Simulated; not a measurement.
SrAlSiH (P3m1) from a database of computed structures at its r2SCAN geometry, run in a plane-wave code at 4 levels of theory. Non-magnetic throughout; all numbers are computed.

The LDA input:
```yaml
crystal:
  lattice:
    - [4.2186879547, 0.0, 0.0]
    - [-2.1093439774, 3.6534909394, 0.0]
    - [0.0, 0.0, 4.9668268466]
  atoms:
    - { symbol: Sr, position: [0.0, 0.0, 0.0004140951] }
    - { symbol: Al, position: [0.6666666667, 0.3333333333, 0.4594600317] }
    - { symbol: Si, position: [0.3333333333, 0.6666666667, 0.5531073214] }
    - { symbol: H, position: [0.6666666667, 0.3333333333, 0.1100185518] }
kpoints:
  mp_grid: { grid: [12, 12, 6] }
  band_path:
    path:
      - [0.0, 0.0, 0.0]
      - [0.5, 0.0, 0.0]
      - [0.3333333333, 0.3333333333, 0.0]
      - [0.0, 0.0, 0.5]
      - [0.5, 0.0, 0.5]
      - [0.3333333333, 0.3333333333, 0.5]
      - [-0.020833, 0.0, -0.5]
      - [0.0, 0.5, 0.0]
    npoints: 1
hamiltonian:
  xc: lda
scf:
  occupations: { method: fixed }
  n_extra_bands: 5
output:
  forces: true
  stress: true
  eigenvalues: true
  write_density: true
  write_potential: true
  elf: true
  volumetric_format: npy
```

Main results, then, where recorded, the levels near the gap in eV from the Fermi energy (columns number the bands from 0), one row a point of the path (Γ, M, K, A, L, H, A–L (0.04), M):
```
Crystal: 4 atoms, lattice volume = 76.553 Å³
Symmetry: 6 space group operations
Space group: P3m1 (ITA 156)
```
```
Basis set: ecut = 420 eV, 1475 PW (Γ)
Bands: 14, of which v1, the nominal top of the filled ones, is band 9 counted from 1 (8 counted from 0)
k-points: 100 of 864 (time reversal used)
Free energy (F): -4583.402898 eV
Fermi energy:    6.618147 eV
--- Forces (eV/Å), atoms counted from 1 ---
  atom   1  Sr      0.00000      0.00000    -0.00434
  atom   2  Al      0.00000      0.00000      0.11116
  atom   3  Si      0.00000      0.00000      0.04725
  atom   4  H       0.00000      0.00000    -0.15406
--- Stress (GPa, compression-positive) ---
       -3.109626       0.000000       0.000000
        0.000000      -3.109626       0.000000
        0.000000       0.000000      -2.989811
  P = ⅓ Tr σ = -3.0697 GPa (-30.697 kbar)
```
```tsv
band_5	band_6	band_7	band_8	band_9	band_10	band_11
-4.395	-1.425	-0.634	-0.634	1.494	2.947	2.947
-6.284	-3.158	-1.468	-0.686	0.568	2.120	2.738
-6.261	-3.620	-2.643	-0.734	1.027	2.643	3.795
-5.910	-0.251	-0.251	0.000	1.754	1.754	2.032
-5.649	-3.954	-1.791	-1.521	1.322	3.068	4.383
-6.069	-3.740	-2.914	-1.176	1.985	4.124	4.789
-5.906	-0.314	-0.266	0.001	1.772	1.774	2.063
-6.284	-3.158	-1.468	-0.686	0.568	2.120	2.738
```

LDA gives an indirect gap of 0.56 eV, from A–L (0.04 of the way from A) to k = (0, 0.417, 1/6); the least direct gap is 1.25 eV at M.

Q: Another run on the same cell gave
```
Basis set: ecut = 420 eV, 1475 PW (Γ)
Bands: 28, of which v1, the nominal top of the filled ones, is band 18 counted from 1 (17 counted from 0)
k-points: 100 of 864 (time reversal used)
Free energy (F): -4735.772251 eV
Fermi energy:    7.082605 eV
--- Forces (eV/Å), atoms counted from 1 ---
  atom   1  Sr      0.00000      0.00000    -0.00912
  atom   2  Al      0.00000      0.00000      0.08746
  atom   3  Si      0.00000      0.00000      0.04352
  atom   4  H       0.00000      0.00000    -0.12189
--- Stress (GPa, compression-positive) ---
        0.459013       0.000000       0.000000
        0.000000       0.459013       0.000000
        0.000000       0.000000       0.216425
  P = ⅓ Tr σ = 0.3782 GPa (3.782 kbar)
```
```tsv
band_10	band_11	band_12	band_13	band_14	band_15	band_16	band_17	band_18	band_19	band_20	band_21	band_22	band_23
-4.694	-4.694	-1.663	-1.663	-0.888	-0.888	-0.869	-0.869	1.317	1.317	2.708	2.708	2.741	2.741
-6.542	-6.542	-3.451	-3.451	-1.735	-1.735	-0.933	-0.933	0.355	0.355	1.973	1.973	2.569	2.569
-6.553	-6.513	-3.862	-3.858	-2.945	-2.942	-0.981	-0.978	0.835	0.848	2.468	2.492	3.630	3.633
-6.169	-6.169	-0.528	-0.528	-0.501	-0.501	-0.313	-0.313	1.562	1.562	1.574	1.574	1.903	1.903
-5.922	-5.922	-4.240	-4.240	-2.044	-2.044	-1.755	-1.755	1.105	1.105	2.924	2.924	4.241	4.241
-6.337	-6.326	-4.053	-4.013	-3.187	-3.181	-1.457	-1.404	1.874	1.875	3.990	4.009	4.549	4.566
-6.165	-6.164	-0.584	-0.575	-0.527	-0.525	-0.314	-0.306	1.579	1.582	1.592	1.592	1.933	1.933
-6.542	-6.542	-3.451	-3.451	-1.735	-1.735	-0.933	-0.933	0.355	0.355	1.973	1.973	2.569	2.569
```
Which level of theory and mesh gave it?

A: It is PBE+SOC, on 12×12×6; the blocks that differ from the first input, but for the band path:
```yaml
hamiltonian:
  xc: pbe
scf:
  occupations: { method: fermi_dirac, width: 0.02 }
  n_extra_bands: 10
magnetization:
  noncollinear: true
  spin_orbit: true
```
With PBE+SOC the valence top lies at A–L (0.04 of the way from A) and the conduction bottom at M, 0.66 eV higher; the smallest vertical gap, at M, is 1.29 eV. The mean pressure at these positions is +0.38 GPa, compression counted positive.

Q: In the first input these blocks are replaced (the band path and keys that only write files left aside):
```yaml
hamiltonian:
  xc: r2scan
```
What comes out?

A:
```
Basis set: ecut = 500 eV, 1921 PW (Γ)
Bands: 14, of which v1, the nominal top of the filled ones, is band 9 counted from 1 (8 counted from 0)
k-points: 100 of 864 (time reversal used)
Free energy (F): -4752.645971 eV
Fermi energy:    6.696587 eV
--- Forces (eV/Å), atoms counted from 1 ---
  atom   1  Sr      0.00000      0.00000    -0.00100
  atom   2  Al      0.00000      0.00000    -0.00496
  atom   3  Si      0.00000      0.00000      0.00964
  atom   4  H       0.00000      0.00000    -0.00374
--- Stress (GPa, compression-positive) ---
       -0.047264       0.000000       0.000000
        0.000000      -0.047264       0.000000
        0.000000       0.000000       0.066879
  P = ⅓ Tr σ = -0.0092 GPa (-0.092 kbar)
```
```tsv
band_5	band_6	band_7	band_8	band_9	band_10	band_11
-4.599	-1.340	-0.552	-0.552	1.985	3.300	3.300
-6.476	-3.291	-1.488	-0.597	0.894	2.674	3.285
-6.487	-3.637	-2.772	-0.665	1.425	3.163	4.345
-6.087	-0.196	-0.196	0.000	2.143	2.143	2.717
-5.853	-4.101	-1.789	-1.439	1.703	3.680	5.027
-6.265	-3.889	-2.992	-1.137	2.636	4.825	5.276
-6.083	-0.255	-0.210	0.002	2.161	2.164	2.741
-6.476	-3.291	-1.488	-0.597	0.894	2.674	3.285
```
With r2SCAN the valence top lies at A–L (0.04 of the way from A) and the conduction bottom at M, 0.89 eV higher; the smallest vertical gap, at M, is 1.49 eV. The mean stress is close to zero (-0.01 GPa).

DDH-PBE0. Against the first input these blocks differ (the band path and keys that only write files left aside):
```yaml
crystal:
  host: atoms
kpoints:
  mp_grid: { grid: [6, 6, 4] }
hamiltonian:
  xc:
    exchange: pbe
    correlation: pbe
    exx: { coeff: inverse_dielectric }
```

```
ε∞ on k-mesh 6×6×4 of a primitive cell: xx 13.9675, yy 13.9675, zz 11.3646; 3/Tr ε∞, of that cell with its empty space = 0.0763366012005334
Basis set: ecut = 420 eV, 1475 PW (Γ)
Bands: 14, of which v1, the nominal top of the filled ones, is band 9 counted from 1 (8 counted from 0)
k-points: 24 of 144 (time reversal used)
hybrid outer 1: dexx = +3.307e-4 eV, tail = 4.79e-8 eV
hybrid outer 2: dexx = +4.555e-10 eV, tail = 1.54e-9 eV, Δε = 9.83e-5 eV, ΔF = 3.47e-4 eV/Å
Free energy (F): -4736.280994 eV
Fermi energy:    6.583492 eV
--- Forces (eV/Å), atoms counted from 1 ---
  atom   1  Sr      0.00000      0.00000      0.00141
  atom   2  Al      0.00000      0.00000      0.06673
  atom   3  Si      0.00000      0.00000      0.03095
  atom   4  H       0.00000      0.00000    -0.09910
--- Stress (GPa, compression-positive) ---
        0.215700       0.000000       0.000000
        0.000000       0.215700       0.000000
        0.000000       0.000000      -0.008927
  P = ⅓ Tr σ = 0.1408 GPa (1.408 kbar)
```
```tsv
band_5	band_6	band_7	band_8	band_9	band_10	band_11
-4.576	-1.405	-0.564	-0.564	2.004	3.449	3.449
-6.487	-3.271	-1.465	-0.611	0.984	2.682	3.268
-6.480	-3.679	-2.739	-0.672	1.506	3.185	4.389
-6.120	-0.188	-0.188	0.000	2.266	2.266	2.635
-5.842	-4.102	-1.781	-1.508	1.777	3.666	5.034
-6.262	-3.887	-2.987	-1.179	2.569	4.799	5.338
-6.116	-0.251	-0.202	0.004	2.283	2.286	2.663
-6.487	-3.271	-1.465	-0.611	0.984	2.682	3.268
```

The DDH-PBE0 gap is indirect, 0.98 eV (A–L (0.04 of the way from A) to M), below the direct gap of 1.60 eV at M. The mean stress, +0.1 GPa, is small, and the program warns that its thresholds are loose for a hybrid's stress.

The hybrids run on coarser meshes, which limits their stresses and small splittings of levels.

Totals of different functionals, or with and without spin-orbit coupling, can't be compared.

Only the levels marked +SOC include spin-orbit coupling.

The meshes of the hybrids are coarse, so their gaps aren't converged to the digits shown.

Run times: 8 timed runs behind this (inputs of 4 atoms) took 8.7 s to 2.7 min of wall time each (median 23 s), on 2 threads of Arm Neoverse V1. Among them: LDA single point, 8.7 s; PBE band structure, 9.8 s; PBE relaxation, 12 s; r2SCAN single point, 19 s; r2SCAN relaxation, 28 s. Launch command: `dft run input.yaml --threads 2 --pin off --max-ram 2211MiB --backend cpu --events-out ev --progress --plain --runs-dir out`. The times give a sense of scale, and aren't a controlled comparison. The machines were shared, so the times are rough. The program was a development build.
